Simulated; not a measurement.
Straining CoSn$_{2}$

These are results of DFT PBE, scalar-relativistic, plane waves, PAW, not measurements. (420 eV cutoff, 6×6×8 k-mesh, Gaussian smearing of 0.10 eV, no spin polarisation)

Starting point, cell and atoms relaxed:

```yaml
crystal:
  lattice:
    - [6.38054, 0.00000, 0.00000]
    - [0.00000, 6.38054, 0.00000]
    - [0.00000, 0.00000, 5.48216]
  atoms:
    - { symbol: Co, position: [0.00000, 0.00000, 0.25000] }
    - { symbol: Co, position: [0.00000, 0.00000, 0.75000] }
    - { symbol: Co, position: [0.50000, 0.50000, 0.75000] }
    - { symbol: Co, position: [0.50000, 0.50000, 0.25000] }
    - { symbol: Sn, position: [0.16616, 0.66616, 0.00000] }
    - { symbol: Sn, position: [0.33384, 0.16616, 0.00000] }
    - { symbol: Sn, position: [0.33384, 0.83384, 0.50000] }
    - { symbol: Sn, position: [0.16616, 0.33384, 0.50000] }
    - { symbol: Sn, position: [0.66616, 0.16616, 0.50000] }
    - { symbol: Sn, position: [0.83384, 0.66616, 0.50000] }
    - { symbol: Sn, position: [0.83384, 0.33384, 0.00000] }
    - { symbol: Sn, position: [0.66616, 0.83384, 0.00000] }
```

Deformation: uniaxial strain along c, with the lengths of a and b and the atoms relaxed and the angles held, all within the symmetry that the strain leaves. Energies are extrapolated to zero smearing. Stress is positive in compression, on the Cartesian axes of the cell above. On this cell's mesh the reference holds a stress of up to 0.13 GPa.

Strains computed: -4.0, -2.0, +2.0, +4.0 %.

Task: At which strain does the energy stand 4.3 meV/atom over the relaxed crystal with σxx = -0.01, σyy = -0.01, σzz = 3.64 GPa?

Result: -2.0 %.

Wall times with 12 atoms in the input, where recorded: PBE single point, 59 s; PBE cell relaxation (4 runs), 5.5 to 7.9 min each. They ran on one thread of Intel Xeon at 2.7 GHz. Launch command: `dft run input.yaml --threads 1 --pin off --max-ram 2560MiB --backend cpu --events-out ev --progress --plain --runs-dir out`. This isn't a like-for-like benchmark. The hosts were shared with other jobs. The program was a development build.
